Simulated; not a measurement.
Runs of the program on TaS2. The structure is trigonal, space group P-3m1 (No. 164). The conventional cell has a = 3.350 Å, b = 3.350 Å, c = 5.860 Å, α = 90.00°, β = 90.00°, γ = 120.00°. Around Ta (site symmetry -3m) lie 6 S at 2.43 Å. S (site symmetry 3m) is surrounded by 3 Ta at 2.43 Å.

| task | level | potentials or basis | spin | U | fixed moment (μB) | cell | k mesh | cutoff (eV) | smearing | moments locked | start of the occupations | double counting | hubbard projectors | search for lower states | basis error allowed | other keys | mesh quality | gap on the mesh (eV) | pressure (GPa) | largest force (eV/Å) |
| --- | --- | --- | --- | --- | --- | --- | --- | --- | --- | --- | --- | --- | --- | --- | --- | --- | --- | --- | --- | --- |
| band structure | RPBE+D3(BJ) | all-electron LAPW, point nuclei | collinear, random start, moments held on the sites | - | - | atoms moved at random, drawn with an rms of 0.1 Å | 9 × 9 × 5 | 337 | tetrahedron | each atom's moment, at its start value | - | - | - | - | 0.001 eV/atom | - | not flagged | - | - | 2.89 |
| density of states | revPBE+U | all-electron LAPW, point nuclei | collinear, program default start | Ta d U = 4.5 eV | 1.0 | as given | - | 258 | methfessel-paxton 0.01 eV | - | auto | fll | ortho-atomic | off | 0.002 eV/atom | scf.n_extra_bands = 2 | not flagged | - | (a) | 1.34 |
| single point | PBE | all-electron LAPW, scalar-relativistic | off | - | - | as given | 5 × 5 × 3 | 245 | fermi-dirac 0.02 eV | - | - | - | - | - | 0.003 eV/atom | - | coarse | none | 9.5 | 1.12 |
| relaxation of the atoms | RPBE+U | all-electron LAPW, point nuclei | off | Ta d U = 1 eV | - | atoms relaxed from: atoms moved at random, drawn with an rms of 0.15 Å | 7 × 7 × 4 | - | fermi-dirac 0.1 eV | - | auto | fll | atomic | - | 0.0005 eV/atom | - | not flagged | - | 4.8 | - |
| single point | PBE | all-electron LAPW, scalar-relativistic | off | - | - | as given | 5 × 5 × 3 | 258 | fermi-dirac 0.02 eV | - | - | - | - | - | 0.002 eV/atom | - | coarse | none | 9.5 | 1.12 |

**Question.** Estimate the missing entries.

**Answer.** (a) 16.7.

Caveats: some runs use coarse meshes; this functional lacks dispersion, which binds the layers, so the pressure and a relaxed spacing across them are unreliable (some runs); forces of over 1 eV/Å show positions far from the minimum, so gaps and moduli don't describe the material at rest (some runs); U is the effective U less J, on atomic orbitals that reach past the spheres (some runs); the SCF stop doesn't bound the stress (some runs); each atom's moment is held at its typed value, so this isn't a free magnetic state (some runs); spin-orbit coupling is left out, which moves the levels of the heavy elements (some runs); pairwise dispersion overbinds metals, which lowers pressure and volume (some runs).

A k mesh can miss the band edges, and the runs leave out spin-orbit coupling on Ta.

A gap of «none» marks a metal or a gap under the smearing width.

The runs don't all hold the same shells in valence.

Timing: 5 timed runs behind this (inputs of 3 atoms) took 3.1 s to 9.8 min of wall time each (median 30 s), on 2 threads of Arm Neoverse V2. Among them: PBE single point (2 runs), 3.1 to 3.2 s each; RPBE+U relaxation, 4.3 min; RPBE+D3(BJ) band structure, 9.8 min. Launch command: `dft run input.yaml --threads 2 --pin off --max-ram 6144MiB --backend cpu --events-out ev --progress --plain --runs-dir out`. This isn't a like-for-like benchmark. The hosts were shared, so the times are rough. The program was a development build.
